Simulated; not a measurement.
MgPd (Pm-3m), a sublattice moved along a line

These are results of DFT PBEsol, scalar-relativistic, plane waves, PAW, not measurements. Settings: plane waves to 420 eV, k-mesh 16×16×16 (Γ-centred), Gaussian smearing 0.15 eV. No spin polarisation. Energies are free energies at this smearing, counted from the undisturbed cell; pressure is positive in compression.

The undisturbed cell (as given, not relaxed at this level; it stands at -1.7 GPa, and it needn't be the usual structure):

```
Mg Pd
1.0
     3.16000    0.00000    0.00000
     0.00000    3.16000    0.00000
     0.00000    0.00000    3.16000
Mg Pd
1 1
Direct
  0.00000 0.00000 0.00000
  0.50000 0.50000 0.50000
```

Every Pd atom is moved by x along the Cartesian unit vector (-0.577, -0.577, -0.577); the cell and all other atoms stay fixed. The cell is metallic on the mesh throughout.

```tsv
x (Å)	ΔE (meV/cell)
-0.5000	658.7
-0.2500	139.1
0.0000	0.0
0.0625	8.2
0.1250	33.3
0.1875	76.3
0.3125	224.4
0.3750	336.0
0.4375	478.6
```

Question: Predict the pressure (GPa) at each point.

Answer:
```
  x (Å) pressure (GPa)
-0.5000             7.8
-0.2500             0.5
 0.0000            -1.7
 0.0625            -1.6
 0.1250            -1.2
 0.1875            -0.5
 0.3125             1.8
 0.3750             3.4
 0.4375             5.4
```

Timing: 9 of the runs behind this (PBEsol single point; inputs of 2 atoms) needed 6.7 to 17 s of wall time each (median 17 s), on one thread of Arm Neoverse V1. Launch command: `dft run input.yaml --threads 1 --pin off --max-ram 2560MiB --backend cpu --events-out ev --progress --plain --runs-dir out`. The hosts were shared, and the program was a development build.
